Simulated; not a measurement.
# ZnCr2Se4, one structure, two calculations

Cell: a Materials Project structure (computed, not necessarily an observed phase), its atoms then relaxed with PBE in this cell.

```cif
data_ZnCr2Se4
_symmetry_space_group_name_H-M 'Fd-3m:1'
_symmetry_Int_Tables_number 227
_cell_length_a 10.5417
_cell_length_b 10.5417
_cell_length_c 10.5417
_cell_angle_alpha 90.000
_cell_angle_beta 90.000
_cell_angle_gamma 90.000
loop_
_atom_site_label
_atom_site_type_symbol
_atom_site_symmetry_multiplicity
_atom_site_Wyckoff_symbol
_atom_site_fract_x
_atom_site_fract_y
_atom_site_fract_z
Zn Zn 8 a 0.5000 0.5000 0.0000
Cr Cr 16 d 0.1250 0.1250 0.6250
Se Se 32 e 0.6354 0.3646 0.1354
```

One atom of each set is listed; the run and its k-mesh use a cell of 14 atoms with edges of 7.45, 7.45, 7.45 Å.

First run. The numbers come from a DFT calculation (PBE, plane waves and PAW, scalar-relativistic, collinear spin, 420 eV cutoff, Γ-centred 8×8×8 k-points, Fermi–Dirac smearing 0.05 eV). Start moments as typed (μB): 3 on each Cr, none on the rest.

```
site  V_zz (10²¹ V/m²)     η  m (μB)
  Cr             -1.11  0.00    2.81
  Se              7.75  0.00   -0.07
```

Second run. The same atoms and settings, except that the functional is LDA.

Problem. What does the second run give?

Solution. 

| site | V_zz | η | change of V_zz | m (μB) |
| --- | --- | --- | --- | --- |
| Cr | -1.11 | 0.00 | 0.00 | 2.78 |
| Se | 7.80 | 0.00 | +0.05 | -0.06 |

The largest change of V_zz is on Se, from 7.75 to 7.80. In per cent, |V_zz| changes by +1 on Se (all sites that start above 2). Sites without a gradient aren't listed. The absolute magnetisation of the cell goes from 13.6 to 13.4 μB.

With no gap above 0.1 eV, as in a metal, the gradients can converge slowly in k. Semilocal functionals can leave a metal where correlation in the d or f shell opens a gap in the real compound, and that would change the values at and beside Cr. All moments are parallel here, as the start or the cell imposes; many such compounds order antiparallel, where fields and spin densities carried over to other atoms largely cancel. The magnetic order is the one that the run reached from its start moments, not necessarily the measured one.
For the second run: At this cell the LDA pressure is -6 GPa, so with LDA the cell would shrink if it were relaxed.

Time and hardware: of two timed runs behind this (inputs of 14 atoms), the shorter took 47 s of wall time and the longer 54 s, on 4 threads of AMD EPYC 9R45 (Zen 5) or Intel Xeon Platinum 8488C (Sapphire Rapids). Launch command: `dft run input.yaml --threads 4 --pin off --max-ram 10240MiB --backend cpu --events-out ev --progress --plain --runs-dir out`. The hosts were shared with other jobs. The program was a development build.
